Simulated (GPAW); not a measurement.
Runs of GPAW 26.7.0 on YN. Symmetry: Fm-3m, No. 225, cubic system. Conventional cell: a = 4.877 Å, b = 4.877 Å, c = 4.877 Å, α = 90.00°, β = 90.00°, γ = 90.00°. Around Y (site symmetry m-3m) lie 6 N at 2.44 Å. N (site symmetry m-3m) has 6 Y at 2.44 Å as nearest neighbours. 

```csv
task,level,potentials or basis,U,cell,k mesh,cutoff (eV),smearing,kernel,eta,response ecut,domega0,maxiter,gap on the mesh (eV),pressure (GPa)
energy-loss spectrum,LDA+U,"the program's PAW data sets (release 1.2.1) made for this functional, pw",Y d U = 2 eV,as given,8 × 8 × 8,650,fermi-dirac 0.001 eV,RPA,0.1 eV,70 eV,0.1 eV,150,0.46,-
band structure,PBEsol+U,"PAW data sets generated in the run's folder for this functional, pw",Y d U = 3 eV,as given,9 × 9 × 9,800,fermi-dirac 0.05 eV,-,-,-,-,150,(a),5.3
band structure,PBEsol+U,"PAW data sets generated in the run's folder for this functional, pw",Y d U = 8 eV,as given,9 × 9 × 9,800,fermi-dirac 0.05 eV,-,-,-,-,150,1.66,19.4
single point,LDA+U,"the program's PAW data sets (release 1.2.1) made for this functional, pw",Y d U = 2 eV,as given,8 × 8 × 8,650,fermi-dirac 0.05 eV,-,-,-,-,120,0.46,-4.2
gruneisen,rSCAN+D4,"GPAW PAW data sets (gpaw-data 1.2.1), pw",-,relaxed,8 × 8 × 8,680,fermi-dirac 0.05 eV,-,-,-,-,150,(b),0.0
```

Alike in all rows: no spin polarisation.

Q: Estimate the missing entries.

A: (a) 0.73; (b) 0.55.

Caveats: the cutoff is short for stress and forces, so pressures can be off by a GPa or more (some runs); the highest transitions drop out of the frequency grid (some runs); response on these states lacks terms of the Hamiltonian (some runs); the Lanczos chain is short for so many electrons, so humps in the spectrum may be artefacts (some runs); the density grid can change from cell to cell, which puts small steps into energies and stress (some runs); the LO-TO splitting is left out (some runs); the PAW data sets were made with another functional, which shifts forces and pressure a little (some runs).

A k mesh can miss the band edges, and the runs leave out spin-orbit coupling on Y.

Not every run made on this cell is shown here.

Run times: 5 timed runs behind this (inputs of 2 atoms) took 16 s to 20 min of wall time each (median 41 s), on one thread of various AMD EPYC, Arm Neoverse and Intel Xeon processors. Of these: LDA+U single point, 16 s; PBEsol+U band structure (2 runs), 38 to 41 s each. Each time covers all that its run computed. The hosts were shared, so the times are rough.
